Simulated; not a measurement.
# NaCSN: field gradients as cell or settings change, part 2 of 4

Aim: follow the field gradients at the nuclei of NaCSN through further changes. The cell is a COD entry. Its positions were relaxed in an earlier run. Planned: a check of ecutwfc with dr2_threshold with xc; a check of kind with precision; a check of method with width; z stretched by -2 %.

DFT, PBE, plane-wave PAW, default files, scalar-relativistic, as far as a step names no other. Earlier steps stand in the parts before.

**3. Settings changed: scf.eigensolver.kind = davidson, basis.precision = f64**

input.yaml

```yaml
crystal:
  lattice:
    - [13.38, 0.0, 0.0]
    - [0.0, 4.09, 0.0]
    - [0.0, 0.0, 5.66]
  atoms:
    - { symbol: Na, position: [0.3949500345, 0.25, 0.9374644271] }
    - { symbol: Na, position: [0.1050499655, 0.75, 0.4374644271] }
    - { symbol: Na, position: [0.8949500345, 0.25, 0.5625355729] }
    - { symbol: Na, position: [0.6050499655, 0.75, 0.0625355729] }
    - { symbol: C, position: [0.1159088875, 0.25, 0.8739179806] }
    - { symbol: C, position: [0.3840911125, 0.75, 0.3739179806] }
    - { symbol: C, position: [0.6159088875, 0.25, 0.6260820194] }
    - { symbol: C, position: [0.8840911125, 0.75, 0.1260820194] }
    - { symbol: S, position: [0.1851087898, 0.25, 0.1122663135] }
    - { symbol: S, position: [0.3148912102, 0.75, 0.6122663135] }
    - { symbol: S, position: [0.6851087898, 0.25, 0.3877336865] }
    - { symbol: S, position: [0.8148912102, 0.75, 0.8877336865] }
    - { symbol: "N", position: [0.0668487763, 0.25, 0.6992367179] }
    - { symbol: "N", position: [0.4331512237, 0.75, 0.1992367179] }
    - { symbol: "N", position: [0.5668487763, 0.25, 0.8007632821] }
    - { symbol: "N", position: [0.9331512237, 0.75, 0.3007632821] }
kpoints:
  mp_grid: { grid: [2, 5, 4] }
scf:
  occupations: { method: fermi_dirac, width: 0.02 }
  eigensolver: { kind: davidson }
hamiltonian:
  xc: pbe
  pseudopotentials: { kind: paw }
output:
  forces: true
  stress: true
  populations: true
  efg:
    quadrupole_moments_barn: { Na: 0.104, S: -0.0694, "N": 0.02044 }
    contact_densities: true
  write_density: true
  write_potential: true
  elf: true
  volumetric_format: npy
basis:
  precision: f64
```

Started as:

```bash
> dft run input.yaml --threads 1 --pin off --max-ram 3072MiB --backend cpu --events-out ev --progress --plain --runs-dir out
```

Log:

```text
Warning: RAYON_NUM_THREADS=1 ignored (pool sized by the plan → 1); use --threads N
Engine: dft, aarch64-unknown-linux-gnu
Pseudopotentials: kind: paw
Pseudopotential: Na, paw, valence charge 9, recommended cutoff 420 eV (normal), Na.paw
Pseudopotential: C, paw, valence charge 4, recommended cutoff 420 eV (normal), C.paw
Pseudopotential: S, paw, valence charge 6, recommended cutoff 420 eV (normal), S.paw
Pseudopotential: N, paw, valence charge 5, recommended cutoff 420 eV (normal), N.paw
Functional definition: PBE
  parameter kappa = 0.804
  parameter beta = 0.06672455060314922
  exchange = pbe_x(kappa = kappa, mu = beta*pi^2/3)
  correlation = pbe_c(beta = beta)
Crystal: 16 atoms, lattice volume = 309.739 Å³
Basis set: ecut = 420 eV, 6051 PW (Γ), exchange–correlation on 180×60×80 points (8 copies of the dense FFT grid, shifted against one another)
Bands: 64, of which v1, the nominal top of the filled ones, is band 48 counted from 1 (47 counted from 0)
Symmetry: 8 space group operations
Space group: Pnma (ITA 62), of the structure as read, at distance tolerance 6.8e-5 Å
k-points: 18 of 40
Non-local potential: Na, projectors of the file, l = 0: 3, l = 1: 2, l = 2: 1
Non-local potential: C, projectors of the file, l = 0: 2, l = 1: 2, l = 2: 1
Non-local potential: S, projectors of the file, l = 0: 2, l = 1: 2, l = 2: 2
Non-local potential: N, projectors of the file, l = 0: 2, l = 1: 2, l = 2: 1
PAW form: soft (Blöchl's): semilocal exchange-correlation on the pseudo side does not see the compensation charge
PAW one-centre angular grid: Na, 110 points (default); XC on 64 Gauss nodes
PAW one-centre angular grid: C, 110 points (default); XC on 64 Gauss nodes
PAW one-centre angular grid: S, 110 points (default); XC on 64 Gauss nodes
PAW one-centre angular grid: N, 110 points (default); XC on 64 Gauss nodes
Initial density: superposition of atomic densities (neutral atoms: chi_scale 0, normalization atom), corrected by the library's trained network
Initial wavefunctions: pseudopotential atomic-orbital guess
Functional: x = pbe(κ = 0.804, μ = 0.2195149727645171), c = pbe(β = 0.06672455060314922)
SCF iter   1: F=—  HF=-12099.377089 eV  |F-HF|=—  |Δ(HF+E_count)|=         —  Δρ=7.83e-4  dr2=7.11e-4  ethr=1.77e-3  ⟨swp⟩=11.6  Hψ=5272  notcnv=0
preconditioner: auto → Resta (q_TF=auto, 2.244 Å⁻¹)  ε∞=3.0  [insulator: Δε(μ)=4.157 eV  Ē_g=11.834 eV  σ=0.020 eV  W_gap=1.00  n_scr=62 (ndim 8)  ℏωp=16.9 eV  f_vac=0.094  D(μ)=0.00/eV (n_scr^D=0)  ε∞_Penn≈3.0]
SCF iter   2: F=—  HF=-12099.382472 eV  |F-HF|=—  |Δ(HF+E_count)|=   5.38e-3  Δρ=4.35e-4  dr2=2.33e-4  ethr=7.40e-7  ⟨swp⟩=6.1  Hψ=4337  notcnv=0  defer=17
SCF iter   3: F=—  HF=-12099.385923 eV  |F-HF|=—  |Δ(HF+E_count)|=   3.45e-3  Δρ=2.46e-4  dr2=2.01e-4  ethr=2.43e-7  ⟨swp⟩=3.3  Hψ=2708  notcnv=0  defer=6
iter 4 solved again at ethr=5.71e-9 eV; its pass at ethr=2.10e-7 eV (dr2=5.48e-6 eV) is discarded
SCF iter   4: F=—  HF=-12099.386118 eV  |F-HF|=—  |Δ(HF+E_count)|=   1.95e-4  Δρ=4.48e-5  dr2=5.77e-6  ethr=5.71e-9  ⟨swp⟩=3.0  Hψ=4478  notcnv=0
SCF iter   5: F=—  HF=-12099.385743 eV  |F-HF|=—  |Δ(HF+E_count)|=   3.76e-4  Δρ=1.90e-5  dr2=1.15e-6  ethr=5.71e-9  ⟨swp⟩=3.0  Hψ=2506  notcnv=0
SCF iter   6: F=—  HF=-12099.385746 eV  |F-HF|=—  |Δ(HF+E_count)|=   3.37e-6  Δρ=5.60e-6  dr2=1.15e-7  ethr=1.20e-9  ⟨swp⟩=3.0  Hψ=2474  notcnv=0
SCF iter   7: F=-12099.385746 eV  HF=-12099.385746 eV  |F-HF|=1.25e-9  |Δ(HF+E_count)|=   9.28e-8  Δρ=2.68e-6  dr2=1.95e-8  ethr=1.19e-10  ⟨swp⟩=3.0  Hψ=2649  notcnv=0
SCF 1 converged in 7 iterations: F = -12099.385746 eV  dr2 = 1.95e-8
  Residual-converged pass: ⟨swp⟩=6.0  Hψ=4651  notcnv=0  max |occ|·‖R‖ = 1.0e-8 eV (tolerance 1.0e-8 eV)  dr2=1.98e-8  dr2_onsite=1.38e-9  max |Δocc| = 0.0e0
SCF converged after 7 iterations
Free energy (F): -12099.385746 eV
Harris-Foulkes:  -12099.385746 eV  (|F-HF|=1.25e-9)
Internal energy: -12099.385746 eV  (E = F + TS)
E sigma→0 (E₀):  -12099.385746 eV
Fermi energy:    3.570027 eV
--- Per-component energies (eV) ---
  E_band       = -1178.536513
  E_kinetic    = 1776.998223
  E_local      = -8298.631146  (includes V_loc(G=0)·N_el)
  E_nonlocal   = 874.990365
  E_hartree    = 2915.760796
  E_xc         = -968.183755
  E_vxc        = -1080.490698  (∫ρ·V_xc dr)
  E_paw        = -4360.582673  (= ΣΔE_a)
  E_vpaw       = -282.924917  (= ΣTr[D̂ρ^β])
  E_aug_tail   = 0.000275  (compensation charges beyond the density's cutoff)
  E_ewald      = -4039.737833
  E_smearing   = -0.000000  (= −TS)
  E_closure    = -0.000000  (closes the sum)
  Σ components = -12099.385746   (vs F -12099.385746, Δ=0.00e0)
--- Forces (eV/Å), atoms counted from 1 ---
  atom   1  Na    -0.00091995     0.00000000    -0.00264181
  atom   2  Na     0.00091995     0.00000000    -0.00264181
  atom   3  Na    -0.00091995     0.00000000     0.00264181
  atom   4  Na     0.00091995     0.00000000     0.00264181
  atom   5  C     -0.00913741     0.00000000     0.00221503
  atom   6  C      0.00913741     0.00000000     0.00221503
  atom   7  C     -0.00913741     0.00000000    -0.00221503
  atom   8  C      0.00913741     0.00000000    -0.00221503
  atom   9  S     -0.00042541     0.00000000    -0.00352276
  atom  10  S      0.00042541     0.00000000    -0.00352276
  atom  11  S     -0.00042541     0.00000000     0.00352276
  atom  12  S      0.00042541     0.00000000     0.00352276
  atom  13  N      0.00988317     0.00000000    -0.00217310
  atom  14  N     -0.00988317     0.00000000    -0.00217310
  atom  15  N      0.00988317     0.00000000     0.00217310
  atom  16  N     -0.00988317     0.00000000     0.00217310
  max |Σ_I F_I| component: 3.47e-18 eV/Å
--- Stress (GPa, compression-positive) ---
        0.694884       0.000000       0.000000
        0.000000       0.473924       0.000000
        0.000000       0.000000       0.463477
  P = ⅓ Tr σ = 0.5441 GPa (5.441 kbar)
--- PAW observables at the nuclei: V_zz in 10²¹ V/m², potentials from the cell's mean, atoms counted from 1 ---
  atom   1  Na V_zz =    +0.437939   η = 0.8752   by run symmetry: allowed   C_q = +1.1013 MHz
            electrostatic potential = -974.445159 V   contact ρ = 5904.213598 e/Å³
  atom   2  Na V_zz =    +0.437939   η = 0.8752   by run symmetry: allowed   C_q = +1.1013 MHz
            electrostatic potential = -974.445159 V   contact ρ = 5904.213598 e/Å³
  atom   3  Na V_zz =    +0.437939   η = 0.8752   by run symmetry: allowed   C_q = +1.1013 MHz
            electrostatic potential = -974.445159 V   contact ρ = 5904.213598 e/Å³
  atom   4  Na V_zz =    +0.437939   η = 0.8752   by run symmetry: allowed   C_q = +1.1013 MHz
            electrostatic potential = -974.445159 V   contact ρ = 5904.213598 e/Å³
  atom   5  C  V_zz =    -3.230046   η = 0.0498   by run symmetry: allowed
            electrostatic potential = -408.067479 V   contact ρ = 869.568764 e/Å³
  atom   6  C  V_zz =    -3.230046   η = 0.0498   by run symmetry: allowed
            electrostatic potential = -408.067479 V   contact ρ = 869.568764 e/Å³
  atom   7  C  V_zz =    -3.230046   η = 0.0498   by run symmetry: allowed
            electrostatic potential = -408.067479 V   contact ρ = 869.568764 e/Å³
  atom   8  C  V_zz =    -3.230046   η = 0.0498   by run symmetry: allowed
            electrostatic potential = -408.067479 V   contact ρ = 869.568764 e/Å³
  atom   9  S  V_zz =   +22.004307   η = 0.0399   by run symmetry: allowed   C_q = -36.9251 MHz
            electrostatic potential = -1627.784961 V   contact ρ = 19767.081026 e/Å³
  atom  10  S  V_zz =   +22.004307   η = 0.0399   by run symmetry: allowed   C_q = -36.9251 MHz
            electrostatic potential = -1627.784961 V   contact ρ = 19767.081026 e/Å³
  atom  11  S  V_zz =   +22.004307   η = 0.0399   by run symmetry: allowed   C_q = -36.9251 MHz
            electrostatic potential = -1627.784961 V   contact ρ = 19767.081026 e/Å³
  atom  12  S  V_zz =   +22.004307   η = 0.0399   by run symmetry: allowed   C_q = -36.9251 MHz
            electrostatic potential = -1627.784961 V   contact ρ = 19767.081026 e/Å³
  atom  13  N  V_zz =    -3.861833   η = 0.0482   by run symmetry: allowed   C_q = -1.9087 MHz
            electrostatic potential = -508.684659 V   contact ρ = 1416.610059 e/Å³
  atom  14  N  V_zz =    -3.861833   η = 0.0482   by run symmetry: allowed   C_q = -1.9087 MHz
            electrostatic potential = -508.684659 V   contact ρ = 1416.610059 e/Å³
  atom  15  N  V_zz =    -3.861833   η = 0.0482   by run symmetry: allowed   C_q = -1.9087 MHz
            electrostatic potential = -508.684659 V   contact ρ = 1416.610059 e/Å³
  atom  16  N  V_zz =    -3.861833   η = 0.0482   by run symmetry: allowed   C_q = -1.9087 MHz
            electrostatic potential = -508.684659 V   contact ρ = 1416.610059 e/Å³
--- Band table (eV; the first three rows and the last of 18) ---
  k-point 0: bands = ["-48.6096", "-48.6096", "-48.6082", "-48.6082", "-20.5449", "-20.5443", "-20.5440", "-20.5438", "-20.5304", "-20.5302", "-20.5264", "-20.5262", "-20.5173", "-20.5172", "-20.5127", "-20.5114", "-15.5804", "-15.5592", "-15.5198", "-15.5019", "-11.8636", "-11.8429", "-11.7004", "-11.6884", "-4.6842", "-4.6473", "-4.4944", "-4.4649", "-2.8981", "-2.6766", "-2.3392", "-2.2556", "-2.2133", "-2.2089", "-2.1484", "-2.0910", "-2.0640", "-1.9316", "-1.9149", "-1.8621", "-0.0856", "0.3160", "0.5705", "1.0236", "1.2162", "1.2333", "1.4587", "1.4888", "5.7885", "6.3613", "6.3674", "6.4791", "6.5069", "6.6478", "6.8727", "6.9871", "7.0006", "7.0244", "7.0664", "7.2623", "7.6524", "8.3580", "8.7331", "8.7376"]
  k-point 1: bands = ["-48.6096", "-48.6096", "-48.6082", "-48.6082", "-20.5452", "-20.5449", "-20.5440", "-20.5440", "-20.5303", "-20.5302", "-20.5263", "-20.5262", "-20.5173", "-20.5172", "-20.5125", "-20.5116", "-15.5647", "-15.5491", "-15.5202", "-15.5083", "-11.8571", "-11.8310", "-11.7432", "-11.7217", "-4.6010", "-4.5285", "-4.4572", "-4.4171", "-2.9038", "-2.7904", "-2.5709", "-2.5232", "-2.1705", "-2.1389", "-2.0999", "-2.0813", "-2.0571", "-2.0360", "-1.9656", "-1.9529", "0.3099", "0.6520", "0.7430", "1.1218", "1.1787", "1.2881", "1.3481", "1.4630", "5.9492", "6.1250", "6.1554", "6.2134", "6.6207", "6.6427", "6.6823", "6.9122", "6.9201", "7.0115", "7.0733", "7.1126", "8.1202", "8.1597", "8.4119", "8.8416"]
  k-point 2: bands = ["-48.6096", "-48.6096", "-48.6082", "-48.6082", "-20.5454", "-20.5454", "-20.5442", "-20.5442", "-20.5302", "-20.5302", "-20.5263", "-20.5263", "-20.5172", "-20.5172", "-20.5120", "-20.5120", "-15.5368", "-15.5368", "-15.5247", "-15.5247", "-11.8171", "-11.8171", "-11.7880", "-11.7880", "-4.4456", "-4.4456", "-4.3918", "-4.3918", "-3.0317", "-3.0317", "-2.5543", "-2.5543", "-2.2686", "-2.2686", "-2.0852", "-2.0852", "-2.0392", "-2.0392", "-1.9898", "-1.9898", "0.8045", "0.8045", "1.0995", "1.0995", "1.2124", "1.2124", "1.3680", "1.3680", "5.6489", "5.6489", "6.1097", "6.1097", "6.7238", "6.7238", "6.7756", "6.7756", "6.9971", "6.9971", "7.2470", "7.2470", "7.8246", "7.8246", "8.9230", "8.9230"]
  k-point 17: bands = ["-48.6090", "-48.6090", "-48.6085", "-48.6085", "-20.5422", "-20.5422", "-20.5402", "-20.5402", "-20.5396", "-20.5396", "-20.5362", "-20.5362", "-20.5176", "-20.5176", "-20.5137", "-20.5137", "-15.5084", "-15.5084", "-15.5046", "-15.5046", "-11.7405", "-11.7405", "-11.7316", "-11.7316", "-4.3177", "-4.3177", "-4.3059", "-4.3059", "-2.7860", "-2.7860", "-2.6909", "-2.6909", "-2.3998", "-2.3998", "-2.3818", "-2.3818", "-2.2242", "-2.2242", "-2.2164", "-2.2164", "0.3322", "0.3322", "0.3673", "0.3673", "1.0938", "1.0938", "1.1609", "1.1609", "6.0406", "6.0406", "6.1778", "6.1778", "6.1976", "6.1976", "6.2861", "6.2861", "7.7647", "7.7647", "7.8131", "7.8131", "8.7450", "8.7450", "8.9706", "8.9706"]
--- Löwdin populations: 16 sites ---
  site symbol       q [e]
     0     Na      8.2779
     1     Na      8.2779
     2     Na      8.2779
     3     Na      8.2779
     4      C      3.9629
     5      C      3.9629
     6      C      3.9629
     7      C      3.9629
     8      S      6.1625
     9      S      6.1625
    10      S      6.1625
    11      S      6.1625
    12      N      5.4336
    13      N      5.4336
    14      N      5.4336
    15      N      5.4336
  spilling = 0.006800 (of n_electrons = 96.000000)
```

It took 54 s on 1 thread of an Arm CPU, shared host; peak memory 0.61 GiB.

The run ends with gap on the mesh 4.16 eV, largest force 0.010 eV/Å, pressure 0.5 GPa.

What changed since step 1 (V_zz in 10²¹ V/m²):

```
site          atoms  V_zz, PBE relaxed  V_zz, new settings  η, PBE relaxed  η, new settings
  Na     1, 2, 3, …               0.44                0.44            0.88             0.88
   C     5, 6, 7, …              -3.23               -3.23            0.05             0.05
   S   9, 10, 11, …               22.0                22.0            0.04             0.04
   N  13, 14, 15, …              -3.86               -3.86            0.05             0.05
```

The sizes of the gradients above 0.15 moved by less than 0.1 % at any site. The free energy stayed within 0.1 meV/atom.

Density in a lattice plane of the grid's cell (edges 13.38 and 5.66 Å, at 0.250 of the third edge), which holds Na and C and S and N.

Ten even steps from ' ' (0.01 e/Å³) to '@' (6.72 e/Å³):
```
    ::::..        @@@@    ----                  
  --++::                  --++::                
  ----                      ::::..        @@@@  
                              ......      @@@@  
                              ..  ....          
        ..                      ..              
      ..  ....                                  
      ..::..      @@%%                          
```
Columns run along the first of these edges and rows up along the second, over one cell in 24 and 8 even steps from the bottom left corner. Atoms in the plane (fractional): Na at (0.39, 0.94), Na at (0.89, 0.56), C at (0.12, 0.87), C at (0.62, 0.63), S at (0.19, 0.11), S at (0.69, 0.39), N at (0.07, 0.70), N at (0.57, 0.80).

ELF in the same plane.

Ten even steps from '0' (0.00) to '9' (0.91):
```
476184302661898720000000
866860000000866861000000
898720000000476084302660
187200000000037977941661
000242000000005813970000
006998720000006998720000
005813970000000242000000
037988941661287200000000
```
Columns run along the first of these edges and rows up along the second, over one cell in 24 and 8 even steps from the bottom left corner. Atoms in the plane (fractional): Na at (0.39, 0.94), Na at (0.89, 0.56), C at (0.12, 0.87), C at (0.62, 0.63), S at (0.19, 0.11), S at (0.69, 0.39), N at (0.07, 0.70), N at (0.57, 0.80).

Both are smooth fields of the valence electrons: close to the nuclei they are not physical.

Maxima of ELF outside the ion cores: 0.94 in the shell around S, 1.0 Å from S; 0.94 beside S, off the lines to its neighbours, 0.9 Å from S; 0.93 beside N, off the lines to its neighbours, 0.7 Å from N.

[end of part 2 of 4]
